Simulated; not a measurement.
Wanted: the native input for a run.

- Task: single point
- Functional: PBE
- Potentials or basis: built-in PAW
- Cutoff: 420 eV (not typed: the program's choice for these potentials)
- k mesh: 8 × 8 × 8
- Occupations: fermi-dirac, width 0.05 eV
- Spin: no spin polarisation

Crystal: LiBr.

```
CELL_PARAMETERS angstrom
0.00000 2.75065 2.75065
2.75065 0.00000 2.75065
2.75065 2.75065 0.00000
ATOMIC_POSITIONS crystal
Br 0.50000 0.50000 0.50000
Li 0.00000 0.00000 0.00000
```

The input as run:

input.yaml

```yaml
crystal:
  lattice:
    - [0.0, 2.75065, 2.75065]
    - [2.75065, 0.0, 2.75065]
    - [2.75065, 2.75065, 0.0]
  atoms:
    - { symbol: Br, position: [0.5, 0.5, 0.5] }
    - { symbol: Li, position: [0.0, 0.0, 0.0] }
hamiltonian:
  xc: pbe
  pseudopotentials: { kind: paw }
kpoints:
  mp_grid: { grid: [8, 8, 8] }
scf:
  occupations: { method: fermi_dirac, width: 0.05 }
output:
  forces: true
  stress: true
  eigenvalues: true
  write_density: true
  write_potential: true
  elf: true
  volumetric_format: npy
```

Potentials or basis: built-in PAW.

The run is started by

```console
$ dft run input.yaml --threads 1 --pin off --max-ram 2560MiB --backend cpu --events-out ev --progress --plain --runs-dir out
```

Results of the run:

| Item | Value |
| --- | --- |
| Pressure | 0.1 GPa |
| Band gap on the k mesh | 4.94 eV, direct |

It took 0.95 s on 1 thread of Arm Neoverse V2, with other jobs on the host, peak memory 0.27 GiB.
